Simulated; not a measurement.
# Bi2O3: a line through an energy map, part 2 of 3

Aim: follow the energy of Bi₂O₃ (P-3m1, No. 164; 5 atoms in the cell) along one coordinate, volume per atom, with the other held at c/a of the conventional cell = 1.493.

DFT PBE, scalar-relativistic, plane waves, PAW. Earlier steps stand in the parts before.

### 5 Point (15.17 Å³, 1.493)

Input file input.yaml:

```yaml
crystal:
  lattice:
    - [3.8855727845, 0.0, 0.0]
    - [-1.9427863922, 3.3650047396, 0.0]
    - [0.0, 0.0, 5.8011601672]
  atoms:
    - { symbol: Bi, position: [0.6666666667, 0.3333333333, 0.7552216642] }
    - { symbol: Bi, position: [0.3333333333, 0.6666666667, 0.2447783358] }
    - { symbol: O, position: [0.6666666667, 0.3333333333, 0.3686653869] }
    - { symbol: O, position: [0.3333333333, 0.6666666667, 0.6313346131] }
    - { symbol: O, position: [0.0, 0.0, 0.0] }
basis:
  ecutwfc: 520.0
kpoints:
  mp_grid: { grid: [9, 9, 6] }
hamiltonian:
  xc: pbe
scf:
  occupations: { method: gaussian, width: 0.05 }
output:
  forces: true
  stress: true
  eigenvalues: true
relax:
  adjacent_minimum: "off"
  f_tol: 0.01
  max_steps: 30
```

Run with:

```sh
dft run input.yaml --threads 1 --pin off --max-ram 2048MiB --backend cpu --events-out ev --progress --plain --runs-dir out
```

The log of the run:

```text
Warning: output.stress: scf.convergence.dr2_threshold = 1e-7 eV (the SCF's general default) is looser than the 5e-10 eV advised for a printed stress (1e-10 eV for each atom of the cell: 5). What an SCF threshold leaves in a stress goes as its square root, and in the free energy as the threshold itself, and one threshold admits the most on a small cell: of the crystals measured, under no hybrid functional and no lock of the moments, on runs that ended without the residual-converged pass, on stresses that held no estimate of that error, the worst erred by over 100 MPa in a component at 1e-7 eV an atom and by under 5 at 1e-10. Every solve of this run answers to scf.convergence.dr2_threshold, and the tensor of one is reported: a single SCF on the reported geometry and on this run's grids (its basis.xc_grid and basis.ecutrho_ratio typed), with scf.convergence.dr2_threshold at 5e-10 eV or tighter, prints it and tightens no other solve. Else set scf.convergence.dr2_threshold to 5e-10 eV or tighter. The threshold is an SCF's pass mark: one that does not reach it within its budget of iterations ends unconverged, or closes short of it on a stop that the run arms, and scf.convergence.dr2_threshold's page says what that costs each kind of run
Warning: RAYON_NUM_THREADS=1 ignored (pool sized by the plan → 1); use --threads N
Engine: dft, aarch64-unknown-linux-gnu
Pseudopotentials: kind: paw
Pseudopotential: Bi, paw, valence charge 15, recommended cutoff 420 eV (normal), Bi.paw
Pseudopotential: O, paw, valence charge 6, recommended cutoff 420 eV (normal), O.paw
Functional definition: PBE
  parameter kappa = 0.804
  parameter beta = 0.06672455060314922
  exchange = pbe_x(kappa = kappa, mu = beta*pi^2/3)
  correlation = pbe_c(beta = beta)
Crystal: 5 atoms, lattice volume = 75.850 Å³
Basis set: ecut = 520 eV, 2019 PW (Γ), exchange–correlation on 60×60×90 points (8 copies of the dense FFT grid, shifted against one another)
Bands: 29, of which v1, the nominal top of the filled ones, is band 24 counted from 1 (23 counted from 0)
Symmetry: 12 space group operations
Space group: P-3m1 (ITA 164), of the structure as read, at distance tolerance 4.2e-5 Å
k-points: 62 of 486
Non-local potential: Bi, projectors of the file, l = 0: 2, l = 1: 2, l = 2: 2, l = 3: 2
Non-local potential: O, projectors of the file, l = 0: 2, l = 1: 2, l = 2: 1
PAW form: soft (Blöchl's): semilocal exchange-correlation on the pseudo side does not see the compensation charge
PAW one-centre angular grid: Bi, 590 points (default); XC on 64 Gauss nodes
PAW one-centre angular grid: O, 110 points (default); XC on 64 Gauss nodes
Initial density: superposition of atomic densities (neutral atoms: chi_scale 0, normalization atom), corrected by the library's trained network
Initial wavefunctions: pseudopotential atomic-orbital guess
Functional: x = pbe(κ = 0.804, μ = 0.2195149727645171), c = pbe(β = 0.06672455060314922)
SCF iter   1: F=—  HF=-26493.506829 eV  |F-HF|=—  |Δ(HF+E_count)|=         —  Δρ=4.56e-3  dr2=1.44e-2  ethr=1.77e-3  ⟨swp⟩=6.7  Hψ=8399  notcnv=0
preconditioner: auto → Resta (q_TF=auto, 2.528 Å⁻¹)  ε∞=3.8  [insulator: Δε(μ)=1.294 eV  Ē_g=17.775 eV  σ=0.050 eV  W_gap=1.00  n_scr=22 (ndim 8)  ℏωp=29.5 eV  f_vac=0.029  D(μ)=0.00/eV (n_scr^D=0)  ε∞_Penn≈3.8]
SCF iter   2: F=—  HF=-26493.505216 eV  |F-HF|=—  |Δ(HF+E_count)|=   1.61e-3  Δρ=3.36e-3  dr2=5.45e-3  ethr=2.99e-5  ⟨swp⟩=2.0  Hψ=3248  notcnv=0  defer=52
SCF iter   3: F=—  HF=-26493.504590 eV  |F-HF|=—  |Δ(HF+E_count)|=   6.26e-4  Δρ=1.37e-3  dr2=9.37e-4  ethr=1.14e-5  ⟨swp⟩=2.0  Hψ=2482  notcnv=0  defer=52
SCF iter   4: F=—  HF=-26493.504618 eV  |F-HF|=—  |Δ(HF+E_count)|=   2.81e-5  Δρ=4.40e-4  dr2=1.13e-4  ethr=1.95e-6  ⟨swp⟩=2.0  Hψ=1979  notcnv=0  defer=52
SCF iter   5: F=—  HF=-26493.504628 eV  |F-HF|=—  |Δ(HF+E_count)|=   1.04e-5  Δρ=1.21e-4  dr2=1.12e-5  ethr=2.36e-7  ⟨swp⟩=2.0  Hψ=2373  notcnv=0  defer=52
SCF iter   6: F=-26493.504635 eV  HF=-26493.504635 eV  |F-HF|=7.23e-7  |Δ(HF+E_count)|=   6.59e-6  Δρ=4.45e-5  dr2=1.67e-6  ethr=5.21e-9  ⟨swp⟩=9.0  Hψ=8813  notcnv=0
SCF 1 converged in 6 iterations: F = -26493.504635 eV  dr2 = 1.67e-6
relax step   1: F+E_penalty+E_count = -26493.50463540 eV  Δ(F+E_penalty+E_count) = +0.000e0 eV  max|allowed force component| = 5.442e-1 eV/Å  Δτ_max = 0.0000 Å  (6 SCF iters, dr2 threshold 2.50e-6 eV, accepted)
Initial density: handed on by an earlier stage of this run
Initial wavefunctions: those handed on with the density
iter 1 solved again at ethr=3.59e-5 eV; its pass at ethr=3.10e-3 eV (dr2=1.72e-2 eV) is discarded
SCF iter   1: F=—  HF=-26493.506074 eV  |F-HF|=—  |Δ(HF+E_count)|=         —  Δρ=5.85e-3  dr2=1.70e-2  ethr=3.59e-5  ⟨swp⟩=1.8  Hψ=6926  notcnv=0  defer=60
preconditioner: auto → Resta (q_TF=auto, 2.528 Å⁻¹)  ε∞=3.8  [insulator: Δε(μ)=1.153 eV  Ē_g=17.692 eV  σ=0.050 eV  W_gap=1.00  n_scr=22 (ndim 8)  ℏωp=29.5 eV  f_vac=0.035  D(μ)=0.00/eV (n_scr^D=0)  ε∞_Penn≈3.8]
SCF iter   2: F=—  HF=-26493.503312 eV  |F-HF|=—  |Δ(HF+E_count)|=   2.76e-3  Δρ=2.63e-3  dr2=5.12e-3  ethr=3.54e-5  ⟨swp⟩=3.0  Hψ=3474  notcnv=0  defer=60
SCF iter   3: F=—  HF=-26493.502844 eV  |F-HF|=—  |Δ(HF+E_count)|=   4.67e-4  Δρ=2.12e-3  dr2=2.26e-3  ethr=1.07e-5  ⟨swp⟩=2.0  Hψ=2226  notcnv=0  defer=60
SCF iter   4: F=—  HF=-26493.502608 eV  |F-HF|=—  |Δ(HF+E_count)|=   2.36e-4  Δρ=5.57e-4  dr2=3.58e-4  ethr=4.72e-6  ⟨swp⟩=2.3  Hψ=2657  notcnv=0  defer=61
SCF iter   5: F=—  HF=-26493.502600 eV  |F-HF|=—  |Δ(HF+E_count)|=   8.12e-6  Δρ=2.33e-4  dr2=4.68e-5  ethr=7.46e-7  ⟨swp⟩=2.0  Hψ=2054  notcnv=0  defer=61
SCF iter   6: F=-26493.502618 eV  HF=-26493.502612 eV  |F-HF|=6.58e-6  |Δ(HF+E_count)|=   1.16e-5  Δρ=7.70e-5  dr2=4.40e-6  ethr=3.86e-8  ⟨swp⟩=10.9  Hψ=8672  notcnv=0
SCF 2 converged in 6 iterations: F = -26493.502618 eV  dr2 = 4.40e-6
relax step   2: F+E_penalty+E_count = -26493.50261848 eV  Δ(F+E_penalty+E_count) = +2.017e-3 eV  max|allowed force component| = 5.576e-1 eV/Å  Δτ_max = 0.0509 Å  (6 SCF iters, dr2 threshold 1.85e-5 eV, rejected (line search))
SCF iter   1: F=—  HF=-26493.522542 eV  |F-HF|=—  |Δ(HF+E_count)|=         —  Δρ=3.56e-3  dr2=6.62e-3  ethr=1.22e-4  ⟨swp⟩=5.5  Hψ=5852  notcnv=0  defer=62
preconditioner: auto → Resta (q_TF=auto, 2.528 Å⁻¹)  ε∞=3.8  [insulator: Δε(μ)=1.219 eV  Ē_g=17.754 eV  σ=0.050 eV  W_gap=1.00  n_scr=22 (ndim 8)  ℏωp=29.5 eV  f_vac=0.031  D(μ)=0.00/eV (n_scr^D=0)  ε∞_Penn≈3.8]
SCF iter   2: F=—  HF=-26493.521297 eV  |F-HF|=—  |Δ(HF+E_count)|=   1.25e-3  Δρ=1.60e-3  dr2=1.75e-3  ethr=1.38e-5  ⟨swp⟩=2.2  Hψ=3793  notcnv=0  defer=62
SCF iter   3: F=—  HF=-26493.521097 eV  |F-HF|=—  |Δ(HF+E_count)|=   2.00e-4  Δρ=1.23e-3  dr2=7.62e-4  ethr=3.64e-6  ⟨swp⟩=2.0  Hψ=2245  notcnv=0  defer=62
SCF iter   4: F=—  HF=-26493.521003 eV  |F-HF|=—  |Δ(HF+E_count)|=   9.42e-5  Δρ=3.26e-4  dr2=1.15e-4  ethr=1.59e-6  ⟨swp⟩=2.2  Hψ=2660  notcnv=0  defer=62
SCF iter   5: F=—  HF=-26493.520996 eV  |F-HF|=—  |Δ(HF+E_count)|=   7.34e-6  Δρ=1.42e-4  dr2=1.60e-5  ethr=2.39e-7  ⟨swp⟩=2.0  Hψ=2061  notcnv=0  defer=62
SCF iter   6: F=—  HF=-26493.520997 eV  |F-HF|=—  |Δ(HF+E_count)|=   9.04e-7  Δρ=4.33e-5  dr2=1.28e-6  ethr=3.34e-8  ⟨swp⟩=2.0  Hψ=2369  notcnv=0  defer=62
SCF iter   7: F=-26493.520999 eV  HF=-26493.520998 eV  |F-HF|=1.11e-7  |Δ(HF+E_count)|=   1.72e-6  Δρ=9.69e-6  dr2=8.72e-8  ethr=2.08e-10  ⟨swp⟩=10.4  Hψ=9421  notcnv=0
SCF 3 converged in 7 iterations: F = -26493.520999 eV  dr2 = 8.72e-8
relax step   3: F+E_penalty+E_count = -26493.52099851 eV  Δ(F+E_penalty+E_count) = -1.636e-2 eV  max|allowed force component| = 1.144e-1 eV/Å  Δτ_max = 0.0230 Å  (7 SCF iters, accepted)
SCF iter   1: F=—  HF=-26493.522153 eV  |F-HF|=—  |Δ(HF+E_count)|=         —  Δρ=4.92e-4  dr2=1.13e-4  ethr=8.62e-6  ⟨swp⟩=2.0  Hψ=3904  notcnv=0  defer=62
preconditioner: auto → Resta (q_TF=auto, 2.528 Å⁻¹)  ε∞=3.8  [insulator: Δε(μ)=1.207 eV  Ē_g=17.740 eV  σ=0.050 eV  W_gap=1.00  n_scr=22 (ndim 8)  ℏωp=29.5 eV  f_vac=0.032  D(μ)=0.00/eV (n_scr^D=0)  ε∞_Penn≈3.8]
SCF iter   2: F=—  HF=-26493.522125 eV  |F-HF|=—  |Δ(HF+E_count)|=   2.78e-5  Δρ=2.79e-4  dr2=3.60e-5  ethr=2.36e-7  ⟨swp⟩=1.0  Hψ=2296  notcnv=0  defer=62
SCF iter   3: F=—  HF=-26493.522129 eV  |F-HF|=—  |Δ(HF+E_count)|=   4.04e-6  Δρ=2.53e-4  dr2=5.44e-5  ethr=7.51e-8  ⟨swp⟩=2.0  Hψ=2515  notcnv=0  defer=62
SCF iter   4: F=-26493.522121 eV  HF=-26493.522121 eV  |F-HF|=2.19e-7  |Δ(HF+E_count)|=   8.30e-6  Δρ=3.72e-5  dr2=7.10e-7  ethr=1.70e-9  ⟨swp⟩=8.8  Hψ=9137  notcnv=0
SCF 4 converged in 4 iterations: F = -26493.522121 eV  dr2 = 7.10e-7
relax step   4: F+E_penalty+E_count = -26493.52212058 eV  Δ(F+E_penalty+E_count) = -1.122e-3 eV  max|allowed force component| = 3.931e-2 eV/Å  Δτ_max = 0.0071 Å  (4 SCF iters, dr2 threshold 8.18e-7 eV, accepted)
SCF iter   1: F=—  HF=-26493.522306 eV  |F-HF|=—  |Δ(HF+E_count)|=         —  Δρ=2.95e-4  dr2=5.09e-5  ethr=6.30e-7  ⟨swp⟩=2.0  Hψ=3853  notcnv=0  defer=32
preconditioner: auto → Resta (q_TF=auto, 2.528 Å⁻¹)  ε∞=3.8  [insulator: Δε(μ)=1.209 eV  Ē_g=17.741 eV  σ=0.050 eV  W_gap=1.00  n_scr=22 (ndim 8)  ℏωp=29.5 eV  f_vac=0.032  D(μ)=0.00/eV (n_scr^D=0)  ε∞_Penn≈3.8]
SCF iter   2: F=—  HF=-26493.522288 eV  |F-HF|=—  |Δ(HF+E_count)|=   1.80e-5  Δρ=1.62e-4  dr2=1.40e-5  ethr=1.06e-7  ⟨swp⟩=1.1  Hψ=2436  notcnv=0  defer=32
SCF iter   3: F=—  HF=-26493.522287 eV  |F-HF|=—  |Δ(HF+E_count)|=   1.16e-6  Δρ=1.05e-4  dr2=7.90e-6  ethr=2.93e-8  ⟨swp⟩=2.1  Hψ=2358  notcnv=0  defer=32
SCF iter   4: F=—  HF=-26493.522286 eV  |F-HF|=—  |Δ(HF+E_count)|=   1.03e-6  Δρ=2.45e-5  dr2=4.90e-7  ethr=1.65e-8  ⟨swp⟩=2.2  Hψ=2115  notcnv=0  defer=32
SCF iter   5: F=—  HF=-26493.522286 eV  |F-HF|=—  |Δ(HF+E_count)|=   1.29e-8  Δρ=1.43e-5  dr2=1.22e-7  ethr=1.02e-9  ⟨swp⟩=2.0  Hψ=2480  notcnv=0  defer=32
SCF iter   6: F=-26493.522286 eV  HF=-26493.522286 eV  |F-HF|=4.12e-9  |Δ(HF+E_count)|=   1.82e-8  Δρ=3.40e-6  dr2=4.05e-9  ethr=2.08e-10  ⟨swp⟩=9.2  Hψ=7014  notcnv=0
SCF 5 converged in 6 iterations: F = -26493.522286 eV  dr2 = 4.05e-9
relax step   5: F+E_penalty+E_count = -26493.52228600 eV  Δ(F+E_penalty+E_count) = -1.654e-4 eV  max|allowed force component| = 8.816e-4 eV/Å  Δτ_max = 0.0038 Å  (6 SCF iters, accepted)
SCF converged after 6 iterations
Free energy (F): -26493.522286 eV
Harris-Foulkes:  -26493.522286 eV  (|F-HF|=4.12e-9)
Internal energy: -26493.522286 eV  (E = F + TS)
E sigma→0 (E₀):  -26493.522286 eV
Fermi energy:    12.001757 eV
--- Per-component energies (eV) ---
  E_band       = -99.428579
  E_kinetic    = 1126.787180
  E_local      = -3493.833802  (includes V_loc(G=0)·N_el)
  E_nonlocal   = 1273.345523
  E_hartree    = 1123.745964
  E_xc         = -527.635811
  E_vxc        = -575.168889  (∫ρ·V_xc dr)
  E_paw        = -21798.638168  (= ΣΔE_a)
  E_vpaw       = -678.051866  (= ΣTr[D̂ρ^β])
  E_aug_tail   = 0.001640  (compensation charges beyond the density's cutoff)
  E_ewald      = -4197.294813
  E_smearing   = -0.000000  (= −TS)
  E_closure    = -0.000000  (closes the sum)
  Σ components = -26493.522286   (vs F -26493.522286, Δ=0.00e0)
--- Forces (eV/Å), atoms counted from 1 ---
  atom   1  Bi    -0.00000000     0.00000000    -0.00088155
  atom   2  Bi    -0.00000000    -0.00000000     0.00088155
  atom   3  O     -0.00000000     0.00000000    -0.00080625
  atom   4  O     -0.00000000    -0.00000000     0.00080625
  atom   5  O      0.00000000     0.00000000     0.00000000
  max |Σ_I F_I| component: 1.30e-16 eV/Å
--- Stress (GPa, compression-positive) ---
        3.942879       0.000000       0.000000
       -0.000000       3.942879       0.000000
        0.000000       0.000000       5.743133
  P = ⅓ Tr σ = 4.5430 GPa (45.430 kbar)
--- Band table (eV; the first three rows and the last of 62) ---
  k-point 0: bands = ["-11.3222", "-11.1781", "-11.1699", "-11.1699", "-11.1679", "-11.1679", "-11.1518", "-11.1518", "-11.0826", "-11.0826", "-7.7980", "-5.7004", "-5.2864", "1.6298", "3.3666", "6.7861", "7.4295", "7.4295", "8.8043", "8.8043", "9.1690", "9.1690", "9.4131", "10.9421", "13.8143", "15.5199", "15.5199", "16.0727", "16.0727"]
  k-point 1: bands = ["-11.3170", "-11.1801", "-11.1801", "-11.1801", "-11.1654", "-11.1654", "-11.1423", "-11.1423", "-11.0845", "-11.0845", "-7.7597", "-5.8652", "-5.1904", "1.6616", "3.3862", "6.8560", "7.4463", "7.4463", "8.7894", "8.7894", "9.1814", "9.1814", "9.4965", "10.9517", "13.5402", "15.0256", "15.0256", "16.6241", "16.6241"]
  k-point 2: bands = ["-11.3057", "-11.1852", "-11.1852", "-11.1849", "-11.1730", "-11.1730", "-11.1229", "-11.1229", "-11.0911", "-11.0911", "-7.6719", "-6.1210", "-5.0827", "1.7250", "3.4166", "7.0376", "7.4812", "7.4812", "8.7573", "8.7573", "9.2082", "9.2082", "9.7009", "10.8707", "13.0366", "14.5389", "14.5389", "16.3089", "17.2320"]
  k-point 61: bands = ["-11.3081", "-11.3081", "-11.1772", "-11.1655", "-11.1655", "-11.1407", "-11.1339", "-11.1196", "-11.0929", "-11.0929", "-6.1492", "-6.1492", "-4.9811", "0.9221", "0.9221", "5.3212", "7.7641", "7.7641", "7.7761", "8.3511", "8.3511", "9.6255", "10.6817", "10.6817", "15.1013", "15.1496", "15.1496", "16.9947", "16.9947"]
--- Relaxed structure (5 steps of the walk, 4 accepted, 0 SCFs on fresh bases) ---
  F+E_penalty+E_count = -26493.52228600 eV   max|allowed force component| = 8.816e-4 eV/Å
  atoms:
    - { symbol: Bi, position: [0.6666666666666666, 0.33333333333333337, 0.759426273560652] }
    - { symbol: Bi, position: [0.3333333333333333, 0.6666666666666666, 0.24057372643934818] }
    - { symbol: O, position: [0.6666666666666666, 0.33333333333333337, 0.3651322756164988] }
    - { symbol: O, position: [0.3333333333333333, 0.6666666666666666, 0.6348677243835014] }
    - { symbol: O, position: [8.768553850465631e-35, -2.2893637226031595e-35, 1.770615889583856e-35] }
```

Wall time 44 s (1 thread of Arm Neoverse V2, shared host); peak memory 0.44 GiB.

Relaxation path:

```csv
step,energy from step 1 (eV/cell),largest force component (eV/Å)
1,0.0000,0.5442
2,0.0020,0.5576
3,-0.0164,0.1144
4,-0.0175,0.0393
5,-0.0177,0.0009
```

Step 1 is the start. Step 2 was tried and not accepted.

That is 11.0 meV/atom from the zero.

(Continued in part 3 of 3.)
